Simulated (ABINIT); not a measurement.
# MgSe in ABINIT: the effect of strain

Crystal: MgSe.

```
Se Mg
1.0
     0.00000    2.72550    2.72550
     2.72550    0.00000    2.72550
     2.72550    2.72550    0.00000
Se Mg
1 1
Direct
  0.50000 0.50000 0.50000
  0.00000 0.00000 0.00000
```

The cell isn't the ideal one: biaxial strain of 0 %.

Alike in all runs:

- Program: ABINIT 10.8.3 (patched build)
- Task: single point
- Functional: PBE
- Potentials or basis: JTH PAW PBE v2.0
- Cutoff: 517 eV
- k mesh: 8 × 8 × 8
- Occupations: fermi-dirac, width 0.05 eV
- Spin: no spin polarisation
- Fine-grid cutoff: 1034.03 eV

| strain | gap on the mesh (eV) | pressure (GPa) |
| --- | --- | --- |
| biaxial 0 per cent | ? | ? |
| biaxial minus 4 per cent | 1.75 | 8.8 |
| biaxial minus 2 per cent | 1.77 | 5.0 |
| biaxial minus 1 per cent | 1.78 | 3.4 |
| biaxial 1 per cent | 1.72 | 0.6 |
| biaxial 2 per cent | 1.65 | -0.6 |
| biaxial 4 per cent | 1.52 | -2.6 |

Task: What does the run with strain biaxial 0 per cent give?

Result: gap on the mesh 1.80 eV; pressure 1.9 GPa.

A k mesh can miss the band edges.

Time and hardware: 7 timed runs behind this (PBE single point; inputs of 2 atoms) took 12 to 23 s of wall time each (median 22 s), on one thread of Arm Neoverse V2. Launch command: `abinit run.abi > log 2>&1`. The hosts were shared, so the times are rough.
